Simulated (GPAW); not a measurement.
Crystal: TiTeSe.

```
Te Se Ti
1.0
     3.68513    0.00000    0.00000
    -1.84256    3.19141    0.00000
     0.00000    0.00000    6.63475
Te Se Ti
1 1 1
Direct
  0.66667 0.33333 0.25167
  0.33333 0.66667 0.76962
  0.00000 0.00000 0.97872
```

The cell comes from a database or a generator and needn't be the stable form of this composition.

```yaml
Program: GPAW 26.7.0
Task: single point
Functional: PBEsol
Potentials_or_basis: PAW data sets generated in the run's folder for this functional
Cutoff: 600 eV
Basis: pw
k_mesh: 8 × 8 × 4
Occupations: fermi-dirac, width 0.05 eV
Spin: no spin polarisation
```

On this cell: pressure -2.8 GPa; largest force 0.073 eV/Å; band gap on the k mesh none (metal or under the smearing width).

The same run follows on a disturbed copy (atoms moved at random, drawn with an rms of 0.05 Å):

```
Te Se Ti
1.0
     3.68513    0.00000    0.00000
    -1.84256    3.19141    0.00000
     0.00000    0.00000    6.63475
Te Se Ti
1 1 1
Cartesian
  1.8613 1.0821 1.6462
  0.0069 2.0533 5.0594
  0.0641 -0.0014 6.5181
```

What changes?

The energy (extrapolated to zero smearing) moves by +14.2 meV/atom; pressure -3.0 GPa; largest force 0.737 eV/Å; band gap on the k mesh none (metal or under the smearing width).

Forces on the atoms (eV/Å):
```
Te   0.061 -0.153  0.278
Se   0.111  0.283  0.427
Ti  -0.172 -0.130 -0.705
```

Stress tensor (GPa, compression positive):
```
-4.08 -0.02 -0.10
-0.02 -3.31 -1.35
-0.10 -1.35 -1.73
```

Caveats: this functional lacks dispersion, which binds the layers, so the pressure and a relaxed spacing across them are unreliable (some runs).

Run times: of two timed runs behind this (PBEsol single point; inputs of 3 atoms), the shorter took 41 s of wall time and the longer 2.3 min, on one thread of Arm Neoverse V2. The hosts were shared with other jobs, which can slow a run.
